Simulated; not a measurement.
# GaIr: straining the crystal, uniaxial strain along a

The task here is to estimate one member of a computed series from the others.

Program: an electronic-structure code. Level of theory: DFT PBEsol, scalar-relativistic, plane waves, PAW. These are calculated values, not measurements.

2 further runs of the same task are left out: 2 set aside as unsound or not needed.

## The starting structure

Symmetry: Pm-3m, No. 221, cubic system. Conventional cell: a = 3.020 Å, b = 3.020 Å, c = 3.020 Å, α = 90.00°, β = 90.00°, γ = 90.00°. Around Ga (site symmetry m-3m) lie 8 Ir at 2.61 Å. Ir (site symmetry m-3m) is surrounded by 8 Ga at 2.61 Å.

Coordinates:

```
Ga Ir
1.0
     3.01951    0.00000    0.00000
     0.00000    3.01951    0.00000
     0.00000    0.00000    3.01951
Ga Ir
1 1
Direct
  0.00000 0.00000 0.00000
  0.50000 0.50000 0.50000
```

This cell was relaxed beforehand with the same method: volume 13.77 Å³/atom, gap on the mesh none (metal).

The unstrained cell was computed beforehand with the same settings: E(σ→0) = -15543.0340 eV for 2 atoms, gap none (metal).

Set-up of the first run:

File input.yaml:

```yaml
crystal:
  lattice:
    - [2.9893131516, 0.0, 0.0]
    - [0.0, 3.0270570045, 0.0]
    - [0.0, 0.0, 3.0270570045]
  atoms:
    - { symbol: Ga, position: [0.0, 0.0, 0.0] }
    - { symbol: Ir, position: [0.5, 0.5, 0.5] }
basis:
  ecutwfc: 420
kpoints:
  mp_grid: { grid: [18, 18, 18] }
hamiltonian:
  xc: pbesol
scf:
  occupations: { method: gaussian, width: 0.1 }
output:
  forces: true
  stress: true
  eigenvalues: true
relax:
  adjacent_minimum: "off"
  f_tol: 0.008
  max_steps: 40
  cell: { stress_tol: 0.015, fix: [a, angles] }
```

On the command line:

```bash
> dft run input.yaml --threads 1 --pin off --max-ram 2560MiB --backend cpu --events-out ev --progress --plain --runs-dir out
```

Among the steps run: Strain -1.0 %; At +1.0 %; At -2.0 %; Strain +2.0 %; The cell strained by -3.0 %; Strain +3.0 %.

One table of the session follows, with a row left open; its other results are not shown here.

Lengths are those of the vectors of the cell that was run; stresses in GPa:

| strain (%) | ΔE (meV/atom) | a (Å) | b (Å) | c (Å) |
| --- | --- | --- | --- | --- |
| -3.0 | 8.7 | 2.929 | 3.054 | 3.054 |
| -2.0 | 3.8 | 2.959 | 3.043 | 3.043 |
| -1.0 | 0.9 | 2.989 | 3.031 | 3.031 |
| +0.0 | 0.0 | 3.020 | 3.020 | 3.020 |
| +1.0 | 0.5 | 3.050 | 3.006 | 3.006 |
| +2.0 | ? | ? | ? | ? |
| +3.0 | 1.1 | 3.110 | 2.977 | 2.977 |

Q: Estimate the row for strain (%) = +2.0 from the others.

Worked estimate for «ΔE (meV/atom)». A straight line through the neighbours (1.0, 0.5) and (3.0, 1.1) gives 0.5 + (1.1 − 0.5) × (2.0 − 1.0) / (3.0 − 1.0) = 0.8; a parabola fitted to 3 rows on both sides gives 0.9.

**Answer.** ΔE (meV/atom): 0.8; a (Å): 3.080; b (Å): 2.991; c (Å): 2.991. In «ΔE (meV/atom)» the line misses by 0.0 and the parabola by +0.1.

ΔE is over the unstrained cell. Stress in GPa, positive in compression, on the Cartesian axes of the input. 

Wall-clock times with 2 atoms in the input: PBEsol single point, 4.9 s on one thread of Arm Neoverse V2; PBEsol cell relaxation (7 runs), 21 to 93 s each on one thread of Arm Neoverse V1. Each time covers all that its run computed. The hosts were shared, so the times are rough. The program was a development build.
